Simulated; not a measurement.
Crystal: LaSi3Rh.

```xyz
5
Lattice="-2.1349 2.1349 4.9346 2.1349 -2.1349 4.9346 2.1349 2.1349 -4.9346" Properties=species:S:1:pos:R:3 pbc="T T T"
La    0.0000    0.0000    9.8643
Rh    0.0000    0.0000    6.4597
Si    0.0000    2.1349    2.5859
Si    2.1349    0.0000    2.5859
Si    0.0000    0.0000    4.0655
```

The cell is a database's computed one.

Base run:

```yaml
Program: an electronic-structure code
Functional: PBEsol
Potentials_or_basis: built-in PAW
Cutoff: "420 eV (not typed: the program's choice for these potentials)"
k_mesh: 9 × 9 × 9
Occupations: fermi-dirac, width 0.05 eV
Spin: no spin polarisation
Hubbard_terms: La f U = 1 eV, Rh d U = 1 eV
```

Its results: band gap on the k mesh none (metal or under the smearing width); pressure -2.6 GPa; largest force 0.087 eV/Å.

The run is repeated on the same cell with these changes: hubbard terms from La f U = 1 eV, Rh d U = 1 eV to La f U = 8 eV, Rh d U = 8 eV. What comes out?

Band gap on the k mesh none (metal or under the smearing width); pressure -1.6 GPa; largest force 0.250 eV/Å.

Caveats: the magnetic or orbital state may not be the lowest; U without spin polarisation on a metal has little footing; the PAW data sets come from PBE, with cores solved anew for the run's functional, which leaves a small shift of forces and pressure; the U is typed as a test and isn't derived for this compound; the density of states is complete only up to the lowest level of the last band computed.

Of two timed runs behind this (inputs of 5 atoms), the shorter took 63 s of wall time and the longer 76 s, on one thread of Intel Xeon at 2.3 GHz. Launch command: `dft run input.yaml --threads 1 --pin off --max-ram 3584MiB --backend cpu --events-out ev --progress --plain --runs-dir out`. The hosts were shared, and the program was a development build.
